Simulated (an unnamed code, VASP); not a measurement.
# Cross-check of Ga32P32H (bond-centred H in GaP) between VASP and the unnamed code, part 2 of 3

One calculation is typed for both programs; each brings its own data sets. How far apart do they land? Of the first pair: The structure shown is the start of the unnamed-code relaxation below; VASP solves that cell, so the two are compared at the walk's first step.

VASP 6.6.1 and the unnamed code.

So far: Set-up; the unnamed code: relaxation, PBE.

### 3. VASP: single point, PBE, start cell, pair 1

Level of this step: PBE; plane waves and PAW (Ga_d, P, H) (VASP).

The same cell, functional, mesh and smearing now go to VASP, with its own data sets.

Lines of VASP's logs that name or quote its potential files are left out.

The input, INCAR:

```
SYSTEM = Ga32P32H
PREC = Accurate
ENCUT = 400
EDIFF = 1E-06
NELM = 120
ISMEAR = -1
SIGMA = 0.01
LREAL = Auto
ALGO = Normal
GGA = PE
NELECT = 576
NBANDS = 336
LORBIT = 11
LWAVE = .FALSE.
LCHARG = .FALSE.
ISIF = 2
ISYM = 0
LASPH = .TRUE.
GGA_COMPAT = .FALSE.
EFERMI = MIDGAP
NCORE = 2
```

The input, POSCAR:

```
Ga32P32H
1.0
   11.0102569623      0.0000000000      0.0000000000
    0.0000000000      0.0000000000    -11.0102569623
    0.0000000000     11.0102569623      0.0000000000
Ga P H
32 32 1
Direct
    0.0013413856      0.9991236353      0.9991442525
    0.0008116069      0.2501756325      0.2516155626
    0.2512736996      0.9988815883      0.2493468599
    0.2503867993      0.2495987159      0.9982711575
    0.9996582278      0.9982164812      0.5000415539
    0.0011077852      0.2514014895      0.7503290821
    0.2513627075      0.0012009711      0.7499815879
    0.2516028472      0.2494201552      0.5006278254
    0.9987053890      0.4988251427      0.9995066419
    0.9996575920      0.7511109894      0.2486042796
    0.2494632968      0.4986321408      0.2510678915
    0.2489683038      0.7494938609      0.9985932208
    0.0010212296      0.5013208156      0.5007157434
    0.9996624057      0.7501233648      0.7482194129
    0.2482145521      0.4997646303      0.7502375311
    0.2488696685      0.7494088492      0.5012932050
    0.4993486545      0.9984114812      0.9994067350
    0.5004002194      0.2482339885      0.2498565664
    0.7485891590      0.0007739147      0.2491572185
    0.7499745036      0.2516149268      0.0008313157
    0.5006336381      0.0011467489      0.4987417659
    0.5006144742      0.2483296266      0.7496369093
    0.7502385302      0.0017905123      0.7498082950
    0.7503585092      0.2489384225      0.5014297140
    0.5001331957      0.4991564701      0.9983967677
    0.4999013210      0.7498700556      0.2518091094
    0.7499526149      0.5008991179      0.2515776888
    0.7490205749      0.7511094453      0.9989467094
    0.5236459076      0.5234520883      0.4774835881
    0.4987494859      0.7497857705      0.7512999949
    0.7513304211      0.5010779511      0.7493936816
    0.7482360337      0.7495891357      0.4998610858
    0.1233389016      0.1250817310      0.1242693976
    0.1239059183      0.3736648485      0.3744342220
    0.3740792803      0.1239956528      0.3737987237
    0.3736621238      0.3739691103      0.1256685475
    0.1242536850      0.1265383728      0.6256131917
    0.1246316053      0.3756364646      0.8766609202
    0.3765972052      0.1255579234      0.8743387219
    0.3520914192      0.3543680237      0.6477152190
    0.1256987012      0.6266366919      0.1253643766
    0.1248725624      0.8761955359      0.3763616067
    0.3747961573      0.6235884433      0.3738750162
    0.3753944176      0.8745896697      0.1267250169
    0.1233075672      0.6254442583      0.6254878541
    0.1240258065      0.8746069263      0.8764819053
    0.3743281391      0.6250639766      0.8766864418
    0.3748134139      0.8733021430      0.6256180963
    0.6236560167      0.1252277767      0.1237993813
    0.6250175653      0.3732441499      0.3745349463
    0.8748312626      0.1249601172      0.3768081902
    0.8754282514      0.3758539891      0.1234550660
    0.6256242723      0.1261077743      0.6262971903
    0.6257262681      0.3766629620      0.8750823013
    0.8746381699      0.1267061255      0.8744923059
    0.8739162976      0.3749122309      0.6264551339
    0.6249239254      0.6233278681      0.1242945559
    0.6250388182      0.8745068378      0.3767477920
    0.8766769961      0.6249926794      0.3756981344
    0.8763840874      0.8740053963      0.1243717567
    0.6244509119      0.6243820670      0.6233825444
    0.6267048102      0.8754527740      0.8754338825
    0.8762378601      0.6252165616      0.8763116095
    0.8755039990      0.8759286030      0.6264776584
    0.4434350639      0.4489833450      0.5807142396
```

The input, KPOINTS:

```
Points of the shifted mesh
1
Reciprocal
 0.2500000000  0.2500000000  0.2500000000 1
```

The projector-augmented-wave data sets are Ga_d, P and H (PBE family, release 64).

On the command line:

```sh
> mpirun -np 8 vasp_std
```

Numbers of over 12 decimals in the logs are rounded to 6 here.

The program printed:

```text
[banner, memory and clock lines left out]
running    8 mpi-ranks, on    1 nodes
[...]
LDA part: xc-table for (Slater+PW92), standard interpolation
 POSCAR, INCAR and KPOINTS ok, starting setup
[...]
entering main loop
       N       E                     dE             d eps       ncg     rms          rms(c)
DAV:   1     0.695094720028E+04    0.69509E+04   -0.19459E+05   680   0.217E+03
DAV:   2     0.128846802263E+04   -0.56625E+04   -0.55168E+04   704   0.619E+02
DAV:   3    -0.134818326935E+03   -0.14233E+04   -0.13205E+04   816   0.216E+02
DAV:   4    -0.295104605800E+03   -0.16029E+03   -0.15709E+03   816   0.695E+01
DAV:   5    -0.306435639757E+03   -0.11331E+02   -0.11272E+02  1040   0.193E+01BRMIX: very serious problems
 the old and the new charge density differ
 old charge density:   577.00000 new  576.00002
    0.241E+01
DAV:   6    -0.299104731094E+03    0.73309E+01   -0.18373E+01   992   0.164E+01    0.147E+01
DAV:   7    -0.298472111580E+03    0.63262E+00   -0.91980E+00   792   0.633E+00    0.488E+00
DAV:   8    -0.298436416236E+03    0.35695E-01   -0.15918E+00   784   0.931E+00    0.137E+00
DAV:   9    -0.298471243054E+03   -0.34827E-01   -0.41947E-01   816   0.374E+00    0.533E-01
[...]
DAV:  15    -0.298481831916E+03   -0.15676E-04   -0.10278E-04   840   0.128E-01    0.927E-03
DAV:  16    -0.298481843855E+03   -0.11939E-04   -0.10456E-04   808   0.344E-02    0.579E-03
DAV:  17    -0.298481844072E+03   -0.21717E-06   -0.73934E-06   648   0.218E-02
   1 F= -.29848184E+03 E0= -.29848184E+03  d E =0.000000E+00
```

Parts of OUTCAR (step 3):

```text
  Total       -6.1443732     -4.3854291     -6.2545784     -6.0077599      5.1801457      7.3346816
  in kB       -7.3755737     -5.2641749     -7.5078616     -7.2115860      6.2181357      8.8043943
  external PRESSURE =      -6.7158701 kB  Pullay stress =       0.0000000 kB

 POSITION                                       TOTAL-FORCE (eV/Angst)
 -----------------------------------------------------------------------------------
      0.01477     11.00083    -11.00061        -0.270636      0.077348     -0.172671
      0.00894      2.77035     -2.75450        -0.241024     -0.275330      0.136743
      2.76659      2.74537    -10.99794        -0.373110     -0.066887     -0.131962
      2.75682     10.99122     -2.74815        -0.059692      0.257688      0.035431
     11.00649      5.50559    -10.99062         0.018938      0.039730     -0.227564
      0.01220      8.26132     -2.76800        -0.159803      0.115186     -0.008284
      2.76757      8.25749     -0.01322        -0.180667      0.093260      0.166931
      2.77021      5.51204     -2.74618        -0.776850     -0.960250      0.566052
     10.99600     11.00482     -5.49219         0.231944      0.190288     -0.214800
     11.00649      2.73720     -8.26993         0.121581      0.174709      0.016490
      2.74666      2.76432     -5.49007        -0.093754     -0.300517      0.076096
      2.74121     10.99477     -8.25212         0.020206      0.274867     -0.186557
      0.01124      5.51301     -5.51967        -0.184710      0.007060      0.284539
     11.00654      8.23809     -8.25905        -0.018177      0.422635     -0.083518
[...]
-----------------------------------------------------------------------------------
    total drift:                                0.001905      0.002942     -0.007431

  FREE ENERGIE OF THE ION-ELECTRON SYSTEM (eV)
  ---------------------------------------------------
  free  energy   TOTEN  =      -298.4818440721 eV

  energy  without entropy=     -298.4818440721  energy(sigma->0) =     -298.48184407

[... 2 further parts left out ...]
```

The run ends at a pressure of -0.67 GPa, with forces up to 2.5 eV/Å.

### 4. Differences

Known differences besides the potentials themselves: the cutoff is 420 eV in the unnamed code and 400 eV in VASP (PREC = Accurate, projectors in real space). Total energies have different zeros and are not compared.

Forces on 7 of the 65 atoms, those with the largest forces and the largest differences (eV/Å; atoms numbered as in POSCAR):

```csv
atom,"unnamed code x, y, z","VASP x, y, z"
Ga8,"-0.773, -0.962, 0.567","-0.777, -0.960, 0.566"
Ga15,"-0.756, 0.927, -0.894","-0.752, 0.926, -0.891"
Ga22,"0.705, 0.834, 0.349","0.704, 0.835, 0.348"
Ga29,"0.265, -0.917, -0.055","0.273, -0.922, -0.064"
P40,"1.543, -1.141, -1.183","1.546, -1.146, -1.191"
P61,"0.420, 0.860, -0.516","0.414, 0.850, -0.510"
H65,"-1.476, 1.334, 1.496","-1.486, 1.343, 1.506"
```

The forces differ by 2.6 meV/Å r.m.s., which is 0.7 % of the r.m.s. force of 0.358 eV/Å (both taken over all components). The cell carries a charge of +1 e against a uniform background, so its pressure also hangs on how the neutralising background is counted, and in a defect's cell a gap may be the spacing between its levels.

### 5. The unnamed code: relaxation, PBE

The two programs are compared at the cell with which this relaxation starts, whose forces are those of its first step.

The structure compared here is the start of the unnamed-code relaxation; VASP solves that cell, so the two are compared at the walk's first step.

The input, input.yaml:

```yaml
relax:
  f_tol: 0.02
  max_steps: 80
  random_displacement: { amplitude: 0.02, seed: 843 }
crystal:
  lattice:
    - [11.01025696, 0.0, 0.0]
    - [0.0, 0.0, -11.01025696]
    - [0.0, 11.01025696, 0.0]
  atoms:
    - { symbol: Ga, position: [0.0, 0.0, 0.0] }
    - { symbol: Ga, position: [0.0, 0.25, 0.25] }
    - { symbol: Ga, position: [0.25, 0.0, 0.25] }
    - { symbol: Ga, position: [0.25, 0.25, 0.0] }
    - { symbol: P, position: [0.125, 0.125, 0.125] }
    - { symbol: P, position: [0.125, 0.375, 0.375] }
    - { symbol: P, position: [0.375, 0.125, 0.375] }
    - { symbol: P, position: [0.375, 0.375, 0.125] }
    - { symbol: Ga, position: [0.0, 0.0, 0.5] }
    - { symbol: Ga, position: [0.0, 0.25, 0.75] }
    - { symbol: Ga, position: [0.25, 0.0, 0.75] }
    - { symbol: Ga, position: [0.25, 0.25, 0.5] }
    - { symbol: P, position: [0.125, 0.125, 0.625] }
    - { symbol: P, position: [0.125, 0.375, 0.875] }
    - { symbol: P, position: [0.375, 0.125, 0.875] }
    - { symbol: P, position: [0.352720774, 0.352720774, 0.647279226] }
    - { symbol: Ga, position: [0.0, 0.5, 0.0] }
    - { symbol: Ga, position: [0.0, 0.75, 0.25] }
    - { symbol: Ga, position: [0.25, 0.5, 0.25] }
    - { symbol: Ga, position: [0.25, 0.75, 0.0] }
    - { symbol: P, position: [0.125, 0.625, 0.125] }
    - { symbol: P, position: [0.125, 0.875, 0.375] }
    - { symbol: P, position: [0.375, 0.625, 0.375] }
    - { symbol: P, position: [0.375, 0.875, 0.125] }
    - { symbol: Ga, position: [0.0, 0.5, 0.5] }
    - { symbol: Ga, position: [0.0, 0.75, 0.75] }
    - { symbol: Ga, position: [0.25, 0.5, 0.75] }
    - { symbol: Ga, position: [0.25, 0.75, 0.5] }
    - { symbol: P, position: [0.125, 0.625, 0.625] }
    - { symbol: P, position: [0.125, 0.875, 0.875] }
    - { symbol: P, position: [0.375, 0.625, 0.875] }
    - { symbol: P, position: [0.375, 0.875, 0.625] }
    - { symbol: Ga, position: [0.5, 0.0, 0.0] }
    - { symbol: Ga, position: [0.5, 0.25, 0.25] }
    - { symbol: Ga, position: [0.75, 0.0, 0.25] }
    - { symbol: Ga, position: [0.75, 0.25, 0.0] }
    - { symbol: P, position: [0.625, 0.125, 0.125] }
    - { symbol: P, position: [0.625, 0.375, 0.375] }
    - { symbol: P, position: [0.875, 0.125, 0.375] }
    - { symbol: P, position: [0.875, 0.375, 0.125] }
    - { symbol: Ga, position: [0.5, 0.0, 0.5] }
    - { symbol: Ga, position: [0.5, 0.25, 0.75] }
    - { symbol: Ga, position: [0.75, 0.0, 0.75] }
    - { symbol: Ga, position: [0.75, 0.25, 0.5] }
    - { symbol: P, position: [0.625, 0.125, 0.625] }
    - { symbol: P, position: [0.625, 0.375, 0.875] }
    - { symbol: P, position: [0.875, 0.125, 0.875] }
    - { symbol: P, position: [0.875, 0.375, 0.625] }
    - { symbol: Ga, position: [0.5, 0.5, 0.0] }
    - { symbol: Ga, position: [0.5, 0.75, 0.25] }
    - { symbol: Ga, position: [0.75, 0.5, 0.25] }
    - { symbol: Ga, position: [0.75, 0.75, 0.0] }
    - { symbol: P, position: [0.625, 0.625, 0.125] }
    - { symbol: P, position: [0.625, 0.875, 0.375] }
    - { symbol: P, position: [0.875, 0.625, 0.375] }
    - { symbol: P, position: [0.875, 0.875, 0.125] }
    - { symbol: Ga, position: [0.522279226, 0.522279226, 0.477720774] }
    - { symbol: Ga, position: [0.5, 0.75, 0.75] }
    - { symbol: Ga, position: [0.75, 0.5, 0.75] }
    - { symbol: Ga, position: [0.75, 0.75, 0.5] }
    - { symbol: P, position: [0.625, 0.625, 0.625] }
    - { symbol: P, position: [0.625, 0.875, 0.875] }
    - { symbol: P, position: [0.875, 0.625, 0.875] }
    - { symbol: P, position: [0.875, 0.875, 0.625] }
    - { symbol: H, position: [0.442568, 0.450578, 0.580645] }
  host:
    repeats: [2, 2, 2]
    atoms:
      - { symbol: Ga, position: [0.0, 0.0, 0.0] }
      - { symbol: Ga, position: [0.0, 0.5, 0.5] }
      # ... 6 more atoms of the perfect host
basis:
  ecutwfc: 420
  xc_grid: 2
hamiltonian:
  xc: pbe
kpoints:
  mp_grid: { grid: [1, 1, 1], shift: [0.25, 0.25, 0.25] }
magnetization:
  spin_polarized: true
  initial_magnetization: 1
  spin_locking: { lock_magnetization: hard }
scf:
  occupations: { method: fermi_dirac, width: 0.01 }
  max_iter: 120
output:
  forces: true
  charged_corrections:
    epsilon: 10.62
    static_epsilon: 12.85
    defect_position: [0.442568, 0.450578, 0.580645]
checkpoint:
  write: "../relax1.run"
  compress: false
  write_wavefunctions: true
  write_every: 100000
```

On the command line:

```sh
> dft run input.yaml --threads 2 --pin off --max-ram 4710MiB --backend cpu --events-out ev --progress --plain --runs-dir out
```

The program printed:

```text
[...]
Crystal: 65 atoms, lattice volume = 1334.727 Å³
Basis set: ecut = 420 eV, 26001 PW (Γ), exchange–correlation on 150×150×150 points (8 copies of the dense FFT grid, shifted against one another)
Bands: 354, of which v1, the nominal top of the filled ones, is band 289 counted from 1 (288 counted from 0)
Symmetry: 1 space group operations
k-points: 1
[...]
Starting moments: Σ|m| = 1 μB on 65 of 65 sites
[...]
- { symbol: P, position: [0.373989, 0.122033, 0.878454] }
    - { symbol: P, position: [0.349193, 0.349340, 0.653146] }
[...]
- { symbol: Ga, position: [0.519325, 0.519478, 0.478113] }
    - { symbol: Ga, position: [0.500222, 0.750966, 0.749618] }
    - { symbol: Ga, position: [0.750858, 0.500382, 0.749603] }
    - { symbol: Ga, position: [0.752340, 0.752390, 0.499319] }
    - { symbol: P, position: [0.629031, 0.629182, 0.625369] }
    - { symbol: P, position: [0.625135, 0.875460, 0.874834] }
    - { symbol: P, position: [0.875358, 0.625287, 0.874843] }
    - { symbol: P, position: [0.875091, 0.875227, 0.626008] }
    - { symbol: H, position: [0.425411, 0.425673, 0.563961] }
```

Run time: 8.4 min. Hardware: 2 threads of Arm Neoverse V1, shared host; peak memory 3 GiB.

### 6. VASP: single point, PBE, start cell, pair 2

The same cell, functional, mesh and smearing now go to VASP, with its own data sets.

The input, INCAR:

```
SYSTEM = Ga32P32H
PREC = Accurate
ENCUT = 400
EDIFF = 1E-06
NELM = 200
ISMEAR = -1
SIGMA = 0.01
LREAL = Auto
ALGO = Normal
GGA = PE
NBANDS = 336
ISPIN = 2
MAGMOM = 0 0 0 0 0.01 0 0 0 0.01 0 0 0 0 0 0 -0 0.01 0 0 0 0 0 0 -0 0 0.01 0.01 0 0.03 0 0 0 -0 0 0 0 0 0.01 0.01 0.05 0 0 0.01 0.01 0 0 0 0 0 0.01 0 0.01 0 0 0 0 0 0 0 -0 0.01 0 0 0.01 0.03
LORBIT = 11
LWAVE = .FALSE.
LCHARG = .FALSE.
ISIF = 2
ISYM = 0
NUPDOWN = 1
LASPH = .TRUE.
GGA_COMPAT = .FALSE.
NCORE = 2
```

POSCAR is that of step 3.

KPOINTS is that of step 3.

On the command line:

```sh
> mpirun -np 8 vasp_std
```

The program printed:

```text
[... set-up lines as in an earlier step ...]
 entering main loop
       N       E                     dE             d eps       ncg     rms          rms(c)
DAV:   1     0.696869355848E+04    0.69687E+04   -0.19544E+05  1360   0.217E+03
DAV:   2     0.131921469583E+04   -0.56495E+04   -0.55078E+04  1400   0.621E+02
DAV:   3    -0.121623697197E+03   -0.14408E+04   -0.13350E+04  1624   0.216E+02
DAV:   4    -0.289942639210E+03   -0.16832E+03   -0.16508E+03  1640   0.701E+01
[...]
DAV:  17    -0.293020439154E+03   -0.40758E-05   -0.47063E-05  1504   0.341E-02    0.520E-03
DAV:  18    -0.293020441040E+03   -0.18867E-05   -0.18026E-05  1208   0.210E-02    0.286E-03
DAV:  19    -0.293020441824E+03   -0.78375E-06   -0.67124E-06  1080   0.142E-02
   1 F= -.29302044E+03 E0= -.29302044E+03  d E =-.247972E-10  mag=     1.0000
```

From OUTCAR (step 6):

```text
  FREE ENERGIE OF THE ION-ELECTRON SYSTEM (eV)
  ---------------------------------------------------
  free  energy   TOTEN  =      -293.0204418240 eV

  energy  without entropy=     -293.0204418240  energy(sigma->0) =     -293.02044182

 magnetization (x)
# of ion       s       p       d       tot
------------------------------------------
    1        0.000  -0.000   0.000   0.000
    2       -0.000   0.000   0.000   0.001
    3        0.000   0.000   0.000   0.001
    4        0.000  -0.000   0.000   0.000
    5        0.002   0.005   0.001   0.008
    6        0.001  -0.000   0.000   0.001
    7        0.001  -0.000   0.000   0.001
    8        0.001  -0.003   0.004   0.002
    9        0.008   0.005   0.000   0.013
   10       -0.000  -0.000   0.000  -0.000
   11        0.001   0.000   0.000   0.002
   12        0.002   0.001   0.000   0.003
   13        0.000   0.000   0.000   0.000
[...]
--------------------------------------------------
tot          0.123   0.328   0.028   0.479

[... 1 part as in an earlier step ...]
```

The run ends at a pressure of 0.52 GPa, with forces up to 1.3 eV/Å.

### 7. Differences

What differs besides the data sets and the points named for the pairs above, as far as they apply: VASP starts from the moments at which the unnamed code ended. Total energies have different zeros and are not compared.

Forces on 7 of the 65 atoms, those with the largest forces and the largest differences (eV/Å; atoms numbered as in POSCAR):

```csv
atom,"unnamed code x, y, z","VASP x, y, z"
Ga8,"-0.652, -0.592, 0.440","-0.653, -0.588, 0.436"
Ga15,"-0.506, 0.703, -0.477","-0.498, 0.699, -0.472"
Ga22,"0.293, 0.615, 0.102","0.289, 0.613, 0.097"
P40,"0.660, 0.014, -0.270","0.658, 0.014, -0.272"
P43,"-0.271, -0.254, -0.575","-0.265, -0.251, -0.572"
P61,"0.713, 0.714, -0.806","0.708, 0.704, -0.800"
H65,"-0.568, 0.167, 0.618","-0.573, 0.170, 0.623"
```

The forces differ by 2.2 meV/Å r.m.s., which is 0.9 % of the r.m.s. force of 0.237 eV/Å (both taken over all components). Moments aren't recorded for both runs of this pair, so they may hold unlike magnetic states.

### 8. The unnamed code: relaxation, PBE

This run makes the geometry at which the two programs are then compared.

The structure compared here is the end of the unnamed-code relaxation.

This is the run of step 5 again, met here at its other cell.

[end of part 2 of 3]

[Lines on the potential files, build, host, timing and source positions are cut from VASP's logs without a mark.]

[Logs are printed without paths, hosts, clocks, repeated set-up lines and the standing remarks that a program may print on its own settings, such as how far it seeks lower states.]

[Hosts, paths, dates, database ids (printed as entryN), source tags and the programs' standing remarks are cut or masked in the printed files.]

[VASP runs that did not converge can be left out without a line of their own.]
